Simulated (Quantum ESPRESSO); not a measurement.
NiS2 (Vaesite) under changes of volume

One of the cells (15.330 Å³/atom); the others are scaled copies at fixed shape and fractional positions:

```
Ni S
1.0
     5.68730    0.00000    0.00000
     0.00000    5.68730    0.00000
     0.00000    0.00000    5.68730
Ni S
4 8
Direct
  0.00000 0.50000 0.50000
  0.50000 0.50000 0.00000
  0.50000 0.00000 0.50000
  0.00000 0.00000 0.00000
  0.39550 0.10450 0.89550
  0.10450 0.89550 0.39550
  0.89550 0.39550 0.10450
  0.60450 0.60450 0.60450
  0.60450 0.89550 0.10450
  0.89550 0.10450 0.60450
  0.10450 0.60450 0.89550
  0.39550 0.39550 0.39550
```

```yaml
Program: Quantum ESPRESSO 7.5
Functional: LDA
Potentials_or_basis: GBRV 1.5 LDA
Cutoff: 612 eV
Density_cutoff: 4898 eV
k_mesh: 3 × 3 × 3
Occupations: fermi-dirac, width 0.05 eV
Spin: collinear spin, ferromagnetic start
Starting_moments: "[1.0, 1.0, 1.0, 1.0, 0.0, 0.0, 0.0, 0.0, 0.0, 0.0, 0.0, 0.0] μB"
```

```tsv
volume (Å³/atom)	energy over the lowest point (meV/atom)	pressure (GPa)
14.410	0.00	-4.4
14.717	10.56	-6.8
15.023	25.38	-8.9
15.330	?	?
15.636	66.10	-12.4
15.943	91.12	-13.9
16.250	118.77	-15.2
```

Problem. What does the run at 15.330 Å³/atom give?

Solution. Energy over the lowest point 44.06 meV/atom; pressure -10.8 GPa.

Worked out: A Birch-Murnaghan fit of order 3 (a polynomial in V^(-2/3)) to the other rows has no minimum within the range. It gives 44.09 meV/atom at 15.330 Å³/atom, against the run's 44.06, and -dE/dV = -10.7 GPa, against -10.8.

Energies are extrapolated to zero smearing.

Caveats: all runs use coarse meshes.

Cost: 7 timed runs behind this (LDA single point; inputs of 12 atoms) took 95 s to 2.2 min of wall time each (median 1.8 min), on 2 MPI ranks of Intel Xeon 6975P-C (Granite Rapids). Launch command: `OMP_NUM_THREADS=1 mpirun -n 2 pw.x -nk 2 -in pw.in > pw.out`. The hosts were shared with other jobs, which can slow a run.
